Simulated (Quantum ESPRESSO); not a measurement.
A run of Quantum ESPRESSO 7.5 is set up as follows.

The input pw.in:

```
&CONTROL
  calculation = 'scf'
  prefix = 'pwscf'
  outdir = './tmp'
  pseudo_dir = './pseudo'
  tprnfor = .true.
  disk_io = 'low'
/
&SYSTEM
  ibrav = 0
  A = 3.85443906
  nat = 2
  ntyp = 2
  ecutwfc = 75
  nbnd = 12
  input_dft = 'pbe0'
  occupations = 'fixed'
  nqx1 = 5
  nqx2 = 5
  nqx3 = 5
  ecutfock = 150
/
&ELECTRONS
  conv_thr = 1d-07
  electron_maxstep = 120
  mixing_beta = 0.5
  adaptive_thr = .true.
/
ATOMIC_SPECIES
P     30.9738 P_ONCV_PBE-1.2.upf
Al    26.9815 Al_ONCV_PBE-1.2.upf
CELL_PARAMETERS alat
   0.0000000000    0.7071067820    0.7071067820
   0.7071067820    0.0000000000    0.7071067820
   0.7071067820    0.7071067820    0.0000000000
ATOMIC_POSITIONS alat
P      1.0606601729    1.0606601729    1.0606601729
Al     0.0000000000    0.0000000000    0.0000000000
K_POINTS automatic
5 5 5 0 0 0
```

pp_density.in

```
&INPUTPP
  prefix = 'pwscf'
  outdir = './tmp'
  filplot = 'density.dat'
  plot_num = 0
/
&PLOT
  nfile = 1
  filepp(1) = 'density.dat'
  iflag = 3
  output_format = 6
  fileout = 'density.cube'
/
```

File pp_potential.in:

```
&INPUTPP
  prefix = 'pwscf'
  outdir = './tmp'
  filplot = 'potential.dat'
  plot_num = 11
/
&PLOT
  nfile = 1
  filepp(1) = 'potential.dat'
  iflag = 3
  output_format = 6
  fileout = 'potential.cube'
/
```

pp_elf.in

```
&INPUTPP
  prefix = 'pwscf'
  outdir = './tmp'
  filplot = 'elf.dat'
  plot_num = 8
/
&PLOT
  nfile = 1
  filepp(1) = 'elf.dat'
  iflag = 3
  output_format = 6
  fileout = 'elf.cube'
/
```

Potentials or basis: SG15 PBE 1.2.

Command:

```sh
$ OMP_NUM_THREADS=1 mpirun -n 2 pw.x -nk 2 -in pw.in > pw.out
$ OMP_NUM_THREADS=1 mpirun -n 1 pp.x -in pp_density.in > pp_density.out
$ OMP_NUM_THREADS=1 mpirun -n 1 pp.x -in pp_potential.in > pp_potential.out
$ OMP_NUM_THREADS=1 mpirun -n 1 pp.x -in pp_elf.in > pp_elf.out
```

(1) What does it give for the band gap on the k mesh?

Answers

(1) 3.21 eV, indirect (least direct gap 4.95 eV).

Caveat: an odd mesh through Γ misses points on the zone boundary, where band edges often lie.

The gap isn't set beside the measured one, since this odd mesh misses points on the zone boundary.

The PBE0 single point behind this (2 atoms in its input) took 5.1 min of wall time on 2 MPI ranks of Arm Neoverse V2. The host was shared with other jobs.
